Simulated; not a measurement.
MgSi:

```
Si Mg
1.0
     4.44475    0.00000    0.00000
     0.00000    3.61767    0.00000
    -1.83150    0.00000    4.79113
Si Mg
2 2
Direct
  0.87654 0.75000 0.84686
  0.12346 0.25000 0.15314
  0.34058 0.25000 0.71652
  0.65942 0.75000 0.28348
```

The cell comes from a database or a generator and needn't be the stable form of this composition.

Base run:

```yaml
Program: an electronic-structure code
Functional: LDA
Potentials_or_basis: all-electron LAPW, scalar-relativistic
Cutoff: 187 eV
Density_cutoff: 749 eV
Basis_error_allowed: 0.002 eV/atom
k_mesh: 7 × 7 × 6
Occupations: fermi-dirac, width 0.05 eV
Spin: no spin polarisation
```

Its results: pressure -2.8 GPa; largest force 0.103 eV/Å.

Question: The run is repeated on the same cell with these changes: functional from LDA to PBEsol. What comes out?

Answer: Pressure -1.2 GPa; largest force 0.088 eV/Å.

PBEsol binds less tightly than LDA, so the same cell stands under more pressure.

Not every run made on this cell is shown here.

Wall-clock times with 4 atoms in the input: PBEsol band structure, 31 s; LDA band structure, 33 s. They ran on 2 threads of Intel Xeon at 2.5 GHz (Skylake/Cascade Lake). Each time covers all that its run computed. The hosts were shared, and the program was a development build.
